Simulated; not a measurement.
## Stress against strain in CdS

```xyz
4
Lattice="4.1348 0.0000 0.0000 -2.0674 3.5808 0.0000 0.0000 0.0000 6.7490" Properties=species:S:1:pos:R:3 pbc="T T T"
Cd    0.0000    2.3872    0.0000
Cd    2.0674    1.1936    3.3745
S     0.0000    2.3872    2.5984
S     2.0674    1.1936    5.9729
```

Atoms are numbered in the order listed.

The cell is COD entry 9008862, as deposited and not checked against the literature; nothing was relaxed. It differs from other determinations.

Method: DFT, PBE, all-electron LAPW, scalar-relativistic.

Numerical set-up: a Γ-centred 7×7×4 k mesh, Fermi–Dirac smearing of 0.01 eV, basis error target 1 meV/atom, no spin polarisation.

The strain is applied along the Cartesian axes of the cell as listed (the other components stay zero). Fractional coordinates are held (clamped ions).

σ is the change of stress from the unstrained cell, whose pressure is 2.56 GPa (positive in compression); in σ tension is positive, so slopes are stress–strain coefficients at that pressure.

Only quantities that a quadratic follows smoothly over the whole series are listed; rougher ones are left out.

```csv
εxx = εyy,σzz (GPa),σxx (GPa)
-0.0300,-1.89,-6.37
-0.0200,-1.20,-4.00
-0.0100,-0.57,-1.89
0.0000,0.00,0.00
0.0100,0.53,1.68
0.0300,1.46,4.48
```

Q: Fit the series and read off the stiffness at zero strain.

A: Least-squares fits y = p0 + p1 x + p2 x² to the rows give σzz (GPa): p1 = 55.7, p2 = -240; σxx (GPa): p1 = 180, p2 = -1000. So C13 + C23 = 56 GPa and C11 + C12 = 180 GPa, for these axes.

Q: One run, at εxx = εyy = 0.0200, is withheld. Predict its row.

A: The fits give 1.02, 3.19; the run gave 1.01, 3.16.

Time and hardware: 7 timed runs behind this (inputs of 4 atoms) took 23 to 99 s of wall time each (median 33 s), on one thread of Intel Xeon 6975P-C (Granite Rapids) or Intel Xeon Platinum 8488C (Sapphire Rapids), where recorded. Launch command of the longest: `dft run input.yaml --threads 1 --pin off --max-ram 3072MiB --backend cpu --events-out ev --progress --plain --runs-dir out`. Some hosts were shared, and the program was a development build.
